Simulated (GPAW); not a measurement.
# PrIn (Pm-3m) in GPAW: convergence with convergence criteria

Aim: find how far convergence criteria must go before the results for PrIn settle, at PBE. This setting moves, with any that are tied to it; all else stays.

Everything below comes from runs of GPAW 26.7.0. Logs are shortened: lines on timing, memory, paths and dates and some standing lists are left out, and cuts for length are marked. The log counts tension as positive stress, the text compression.

### Step 1. The structure

It takes space group Pm-3m (No. 221, cubic). Conventional cell: a = 3.899 Å, b = 3.899 Å, c = 3.899 Å, α = 90.00°, β = 90.00°, γ = 90.00°. Pr (site symmetry m-3m) has 8 In at 3.38 Å as nearest neighbours. In (site symmetry m-3m) is surrounded by 8 Pr at 3.38 Å.

The cell comes from a database or a generator and needn't be the stable form of this composition.

### Step 2. With convergence criteria density=0.001 energy=0.01 eigenstates=0.0001

Contents of run.py:

```python
from ase.dft.bandgap import bandgap
from ase.io import read, write
from ase.units import GPa
from gpaw import GPAW, PW

atoms = read('POSCAR')
atoms.set_initial_magnetic_moments([2.0, 0.0])

calc = GPAW(mode=PW(800),
            xc='PBE',
            kpts={'size': (5, 5, 5), 'gamma': True},
            occupations={'name': 'fermi-dirac', 'width': 0.05},
            nbands=27,
            convergence={'density': 0.001, 'energy': 0.01, 'eigenstates': 0.0001},
            maxiter=100,
            txt='gpaw.txt')
atoms.calc = calc
energy = atoms.get_potential_energy()
forces = atoms.get_forces()
stress = atoms.get_stress()
calc.write('gs.gpw')
write('result.traj', atoms)
print(f'Energy: {energy:.6f} eV')
print('Forces (eV/A):')
print(forces.round(4))
print('Stress (GPa):', (stress / GPa).round(3))
print('Moments:', calc.get_magnetic_moments().round(3))
print('Fermi level:', round(calc.get_fermi_level(), 4), 'eV')
print(f'Gap: {bandgap(calc)[0]:.4f} eV, direct: {bandgap(calc, direct=True)[0]:.4f} eV')
```

Contents of POSCAR:

```
PrIn
1.0
    3.8987302700      0.0000000000      0.0000000000
    0.0000000000      3.8987302700      0.0000000000
    0.0000000000      0.0000000000      3.8987302700
Pr In
1 1
Direct
    0.5000000000      0.5000000000      0.5000000000
    0.0000000000      0.0000000000      0.0000000000
```

Potentials or basis: GPAW PAW data sets (gpaw-data 1.2.1), pw.

Run with:

```
OMP_NUM_THREADS=1 python run.py
```

Wall time 45 s (1 thread of Arm Neoverse V1, shared host); peak memory 0.23 GiB.

Results:

- Free energy: -8.7095 eV
- Pressure: -0.4 GPa
- Band gap on the k mesh: none (metal or under the smearing width)
- Net moment: 2.47 μB per cell
- Site moments: Pr +2.13; In -0.01 μB

### Step 3. With convergence criteria default

Edit run.py of step 2 so:

```diff
@@ -13,3 +13,2 @@
             nbands=27,
-            convergence={'density': 0.001, 'energy': 0.01, 'eigenstates': 0.0001},
             maxiter=100,
```

POSCAR is that of step 2.

Potentials or basis: GPAW PAW data sets (gpaw-data 1.2.1), pw.

Run with:

```
OMP_NUM_THREADS=1 python run.py
```

Wall time 57 s (1 thread of Arm Neoverse V1, shared host); peak memory 0.23 GiB.

Results (log left out):

* Free energy: -8.7096 eV
* Pressure: -0.4 GPa
* Band gap on the k mesh: none (metal or under the smearing width)
* Net moment: 2.48 μB per cell
* Site moments: Pr +2.13; In -0.01 μB

### Step 4. With convergence criteria density=1e-05 energy=1e-05

Edit run.py of step 3 so:

```diff
@@ -13,2 +13,3 @@
             nbands=27,
+            convergence={'density': 1e-05, 'energy': 1e-05},
             maxiter=100,
```

POSCAR is that of step 3.

Run with:

```
OMP_NUM_THREADS=1 python run.py
```

Wall time 61 s (1 thread of Arm Neoverse V1, shared host); peak memory 0.23 GiB.

The run converged. Its results:

| Item | Value |
| --- | --- |
| Free energy | -8.7096 eV |
| Pressure | -0.4 GPa |
| Band gap on the k mesh | none (metal or under the smearing width) |
| Net moment | 2.48 μB per cell |
| Site moments | Pr +2.13; In -0.01 μB |

### Step 5. With convergence criteria density=1e-05 forces=0.0001

Edit run.py of step 4 so:

```diff
@@ -13,3 +13,3 @@
             nbands=27,
-            convergence={'density': 1e-05, 'energy': 1e-05},
+            convergence={'density': 1e-05, 'forces': 0.0001},
             maxiter=100,
```

POSCAR is that of step 4.

Run with:

```
OMP_NUM_THREADS=1 python run.py
```

Run time: 63 s. Hardware: 1 thread of Arm Neoverse V1, shared host; peak memory 0.23 GiB.

The run converged. Its results:

```
Free energy            : -8.7096 eV
Pressure               : -0.4 GPa
Band gap on the k mesh : none (metal or under the smearing width)
Net moment             : 2.48 μB per cell
Site moments           : Pr +2.13; In -0.01 μB
```

### Step 6. With convergence criteria density=1e-06 energy=1e-06 eigenstates=1e-10

Edit run.py of step 5 so:

```diff
@@ -13,3 +13,3 @@
             nbands=27,
-            convergence={'density': 1e-05, 'forces': 0.0001},
+            convergence={'density': 1e-06, 'energy': 1e-06, 'eigenstates': 1e-10},
             maxiter=100,
```

POSCAR is that of step 5.

Potentials or basis: GPAW PAW data sets (gpaw-data 1.2.1), pw.

Run with:

```
OMP_NUM_THREADS=1 python run.py
```

gpaw.txt:

```text
__  _  _
 | _ |_)|_||  |
 |__||  | ||/\| - 26.7.0

Input parameters:
  mode=PW(ecut=800.0),
  convergence={'density': 1e-06, 'energy': 1e-06, 'eigenstates': 1e-10},
  kpts=MonkhorstPack(size=(5, 5, 5), gamma=True),
  maxiter=100,
  nbands=27,
  occupations=Occupations(name='fermi-dirac', width=0.05),
  xc=XC(name='PBE')

Diagonalizing LCAO Hamiltonian
Converting LCAO to pw mode
   .---------.
  /|         |
 * |         |
 | |         |
 | |   Pr    |
 | .---------.
 |/         /
 In--------*

Atoms  # Å, Bohr magnetons
|   | symbol |        x |        y |        z |    initial magnetic moments |
|---|--------|----------|----------|----------|-----------------------------|
| 0 |     Pr | 1.949365 | 1.949365 | 1.949365 | ( 0.0000,  0.0000,  2.0000) |
| 1 |     In | 0.000000 | 0.000000 | 0.000000 | ( 0.0000,  0.0000,  0.0000) |

Unit cell  # Å
| periodic |        x |        y |        z |  lengths |    angles |
|----------|----------|----------|----------|----------|-----------|
|      yes | 3.898730 | 0.000000 | 0.000000 | 3.898730 | 90.000000 |
|      yes | 0.000000 | 3.898730 | 0.000000 | 3.898730 | 90.000000 |
|      yes | 0.000000 | 0.000000 | 3.898730 | 3.898730 | 90.000000 |

Number of symmetries: 48
Symmetry operations  # r_c * U_cc + t_c -> r_c
|    | kind |            matrix            |
|----|------|------------------------------|
|  0 |  E   |  1, 0, 0,  0, 1, 0,  0, 0, 1 |
|  1 |  σ   |  1, 0, 0,  0, 1, 0,  0, 0,-1 |
|  2 |  σ   |  1, 0, 0,  0, 0, 1,  0, 1, 0 |
|  3 |  C4  |  1, 0, 0,  0, 0, 1,  0,-1, 0 |
|  4 |  C4  |  1, 0, 0,  0, 0,-1,  0, 1, 0 |
|  5 |  σ   |  1, 0, 0,  0, 0,-1,  0,-1, 0 |
|  6 |  σ   |  1, 0, 0,  0,-1, 0,  0, 0, 1 |
|  7 |  C2  |  1, 0, 0,  0,-1, 0,  0, 0,-1 |
|  8 |  σ   |  0, 1, 0,  1, 0, 0,  0, 0, 1 |
|  9 |  C2  |  0, 1, 0,  1, 0, 0,  0, 0,-1 |
| 10 |  C3  |  0, 1, 0,  0, 0, 1,  1, 0, 0 |
| 11 |  S6  |  0, 1, 0,  0, 0, 1, -1, 0, 0 |
| 12 |  S6  |  0, 1, 0,  0, 0,-1,  1, 0, 0 |
| 13 |  C3  |  0, 1, 0,  0, 0,-1, -1, 0, 0 |
| 14 |  C4  |  0, 1, 0, -1, 0, 0,  0, 0, 1 |
| 15 |  S4  |  0, 1, 0, -1, 0, 0,  0, 0,-1 |
| 16 |  C3  |  0, 0, 1,  1, 0, 0,  0, 1, 0 |
| 17 |  S6  |  0, 0, 1,  1, 0, 0,  0,-1, 0 |
| 18 |  σ   |  0, 0, 1,  0, 1, 0,  1, 0, 0 |
| 19 |  C4  |  0, 0, 1,  0, 1, 0, -1, 0, 0 |
| 20 |  C2  |  0, 0, 1,  0,-1, 0,  1, 0, 0 |
| 21 |  S4  |  0, 0, 1,  0,-1, 0, -1, 0, 0 |
| 22 |  S6  |  0, 0, 1, -1, 0, 0,  0, 1, 0 |
| 23 |  C3  |  0, 0, 1, -1, 0, 0,  0,-1, 0 |
| 24 |  S6  |  0, 0,-1,  1, 0, 0,  0, 1, 0 |
| 25 |  C3  |  0, 0,-1,  1, 0, 0,  0,-1, 0 |
| 26 |  C4  |  0, 0,-1,  0, 1, 0,  1, 0, 0 |
| 27 |  σ   |  0, 0,-1,  0, 1, 0, -1, 0, 0 |
| 28 |  S4  |  0, 0,-1,  0,-1, 0,  1, 0, 0 |
| 29 |  C2  |  0, 0,-1,  0,-1, 0, -1, 0, 0 |
| 30 |  C3  |  0, 0,-1, -1, 0, 0,  0, 1, 0 |
| 31 |  S6  |  0, 0,-1, -1, 0, 0,  0,-1, 0 |
| 32 |  C4  |  0,-1, 0,  1, 0, 0,  0, 0, 1 |
| 33 |  S4  |  0,-1, 0,  1, 0, 0,  0, 0,-1 |
| 34 |  S6  |  0,-1, 0,  0, 0, 1,  1, 0, 0 |
| 35 |  C3  |  0,-1, 0,  0, 0, 1, -1, 0, 0 |
| 36 |  C3  |  0,-1, 0,  0, 0,-1,  1, 0, 0 |
| 37 |  S6  |  0,-1, 0,  0, 0,-1, -1, 0, 0 |
| 38 |  σ   |  0,-1, 0, -1, 0, 0,  0, 0, 1 |
| 39 |  C2  |  0,-1, 0, -1, 0, 0,  0, 0,-1 |
| 40 |  σ   | -1, 0, 0,  0, 1, 0,  0, 0, 1 |
| 41 |  C2  | -1, 0, 0,  0, 1, 0,  0, 0,-1 |
[... 98 lines left out ...]
    |    s |        |      19.008 |    1.185 |
    |    p |        |      24.691 |    1.244 |
    |    d |        |       8.583 |    1.148 |

    Using partial waves for In as LCAO basis

Reference energy: -411334.966849  # eV

eigensolver:
  PPCG
  Converge bands: occupied
  niter=2

density mixing:
  MSR1-Mixer
  Pratt-step length: 0.05
  Maximum mixing coefficient: 0.75
  Old densities: 10
  SVD Regularization: 0.005
  Good broyden scale: 1.0
  Trust region scale: 1.0
  Backstep threshold: 4.0
  History deletion threshold: 6.0
  Fourier metric: weight=20.0, sigma=0.015

occupation numbers:
  Fermi-Dirac:
    width: 0.0500  # eV

poisson solver:
  ecut: 6400.0  # eV

xc functional:
  name: PBE with 2 nearest neighbor stencil

convergence criteria:
- Maximum integral of absolute [dens]ity change: 1e-06 electrons / valence electron
- Maximum [total energy] change in last 3 cyles: 1e-06 eV / valence electron
- Maximum integral of absolute [eigenst]ate change: 1e-10 eV^2 / valence electron
maximum number of iterations: 100

SCF iterations
|iter     | |      energy | eigst |  dens |  magmom |
|---------|-|-------------|-------|-------|---------|
|iter:   1| |  -19.150372 | -0.28 |       |  +2.0045|
|iter:   2| |  -14.341535 | -1.67 | -0.58 |  +1.9212|
|iter:   3| |  -62.758836 | +0.70 | -0.62 |  +1.2309|
|iter:   4| |  -11.593102 | -0.09 | -0.15 |  +1.6487|
|iter:   5| |   -9.202189 | -0.72 | -0.49 |  +2.2327|
|iter:   6| |   -9.176001 | -1.31 | -0.96 |  +2.3231|
|iter:   7| |   -8.639399 | -1.78 | -0.81 |  +2.6726|
|iter:   8| |   -8.631305 | -3.88 | -1.59 |  +2.5966|
|iter:   9| |   -8.628359 | -3.96 | -1.83 |  +2.5435|
|iter:  10| |   -8.629816 | -4.63 | -2.37 |  +2.5006|
|iter:  11| |   -8.629747 | -5.15 | -2.52 |  +2.4844|
|iter:  12| |   -8.629959 | -5.29 | -3.09 |  +2.4745|
|iter:  13| |   -8.630027 | -5.57 | -3.50 |  +2.4727|
|iter:  14| |   -8.630078 | -6.97 | -3.43 |  +2.4754|
|iter:  15| |   -8.630109 | -6.70 | -3.71 |  +2.4789|
|iter:  16| |   -8.630111 | -8.50 | -4.40 |  +2.4796|
|iter:  17| |   -8.630108c| -9.33 | -4.73 |  +2.4798|
|iter:  18| |   -8.630109c|-10.02c| -5.34 |  +2.4799|
|iter:  19| |   -8.630109c|-10.04c| -5.68 |  +2.4799|
|iter:  20| |   -8.630109c|-10.50c| -6.25c|  +2.4799|

Converged in 20 steps
Energy contributions relative to reference atoms: (reference = -411334.966849)

Energy contributions:
  Kinetic:         -37.285736
  Coulomb:          29.754931
  Zero:              2.219398
  External:          0.000000
  Xc:               -3.239254
  Entropy:          -0.158897
  Spinorbit:         0.000000
  ----------------------------
  Free energy:      -8.709558
  Extrapolated:     -8.630109

dipole moment: (-13.190800, -13.190800, -13.190800)  # |e|*Ang

Total magnetic moment: (0.000000, 0.000000, 2.479912)

Local magnetic moments
|        x |        y |         z |
|----------|----------|-----------|
| 0.000000 | 0.000000 |  2.128572 |  # Pr   0
| 0.000000 | 0.000000 | -0.005246 |  # In   1

Fermi level: 8.696
Eigenvalues  # (at kpt = [0.000, 0.000, 0.000])
| band index |      eig [eV] | occ [0-1] |      eig [eV] | occ [0-1] |
|------------|---------------|-----------|---------------|-----------|
|          0 |       -27.538 |     1.000 |       -26.443 |     1.000 |
|        ... |               |           |               |           |
|          6 |        -5.334 |     1.000 |        -5.336 |     1.000 |
|          7 |        -5.334 |     1.000 |        -5.336 |     1.000 |
|          8 |        -5.334 |     1.000 |        -5.336 |     1.000 |
|          9 |         1.508 |     1.000 |         1.632 |     1.000 |
|         10 |         8.242 |     1.000 |         8.796 |     0.119 |
|         11 |         8.242 |     1.000 |         8.796 |     0.119 |
[... 8 lines left out ...]
|         20 |        12.257 |     0.000 |        12.569 |     0.000 |
|         21 |        12.257 |     0.000 |        12.569 |     0.000 |
|        ... |               |           |               |           |
|         26 |        18.949 |     0.000 |        19.133 |     0.000 |

No gap
No difference between direct/indirect transitions

Forces  # eV/Ang
|       x |        y |        z |
|---------|----------|----------|
| 0.00000 | -0.00000 | -0.00000 |  # Pr   0
| 0.00000 |  0.00000 |  0.00000 |  # In   1

Stress tensor  # eV/Ang^3
|        x |        y |        z |
|----------|----------|----------|
| 0.002528 | 0.000000 | 0.000000 |
| 0.000000 | 0.002528 | 0.000000 |
| 0.000000 | 0.000000 | 0.002528 |

# Writing to gs.gpw (mode='')
```

Wall time 71 s (1 thread of Arm Neoverse V1, shared host); peak memory 0.23 GiB.

Results:

- Free energy: -8.7096 eV
- Pressure: -0.4 GPa
- Band gap on the k mesh: none (metal or under the smearing width)
- Net moment: 2.48 μB per cell
- Site moments: Pr +2.13; In -0.01 μB

### Step 7. Result

| convergence criteria | energy less the tightest run, at zero smearing (meV/atom) | SCF cycles | CPU time (s) | peak memory (GiB) |
| --- | --- | --- | --- | --- |
| density=0.001 energy=0.01 eigenstates=0.0001 | 0.08 | 12 | 45 | 0.23 |
| default | 0.00 | 16 | 57 | 0.23 |
| density=1e-05 energy=1e-05 | 0.00 | 18 | 61 | 0.23 |
| density=1e-05 forces=0.0001 | 0.00 | 19 | 63 | 0.23 |
| density=1e-06 energy=1e-06 eigenstates=1e-10 | 0.00 | 20 | 71 | 0.23 |

Against the tightest run, the energy stays within 1 meV/atom from density=0.001 energy=0.01 eigenstates=0.0001 on. The tightest run that finished is the yardstick and may itself not be fully converged.

Caveats: one-centre terms of the f shell are cut off; the magnetic or orbital state may not be the lowest; spin-orbit coupling is left out, which moves the levels of the heavy elements; without U or exact exchange the f levels are misplaced, which can close gaps and shift moments and volumes.
